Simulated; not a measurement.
What DFT gives for LiZnPS$_{4}$

```xyz
7
Lattice="0.0000 5.8316 0.0000 5.8316 0.0000 0.0000 2.9158 2.9158 -4.5297" Properties=species:S:1:pos:R:3 pbc="T T T"
P     2.9158    5.8316   -2.2648
Li    2.9158    2.9158    0.0000
S     7.5081    4.5323   -3.3085
S     1.6165    1.2392   -1.2212
S     4.1550    7.1308   -3.3085
S     4.2150    4.5923   -1.2212
Zn    0.0000    0.0000    0.0000
```

The numbers come from plane-wave PAW DFT: r2SCAN, no spin polarisation, 500 eV, 6×6×6 Γ-centred k points, fermi-dirac occupations (width 0.1 eV). Nothing was relaxed.

**Electronic structure.** The gap is 2.95 eV, indirect (the least direct gap found is 3.33 eV). A semilocal functional usually gives too small a gap.
**Stress.** The pressure is -2.3 GPa (compression positive), so with the atoms held at these fractions the cell would first shrink.
**Forces.** The largest is on S3 (and as large on other atoms): 0.42 eV/Å, components (0.39, 0.12, 0.07). It makes 34° with the line to a nearest neighbour, P1 at 2.08 Å, pointing towards it.
**Formation energy.** -0.79 eV an atom against the elements' usual phases (free molecules for gases, crystals otherwise, with no correction for O₂ or N₂), so it is bound against them; other compounds may still compete. Relaxing would lower it.

Origin: a database entry at a rescaled volume.

Time and hardware: the run behind this (7 atoms in its input) took 2 min of wall time on one thread of Arm Neoverse V2. Command: `dft run input.yaml --threads 1 --pin off --max-ram 2560MiB --backend cpu --events-out ev --progress --plain --runs-dir out`. The host was shared, so the time is rough. The program was a development build.
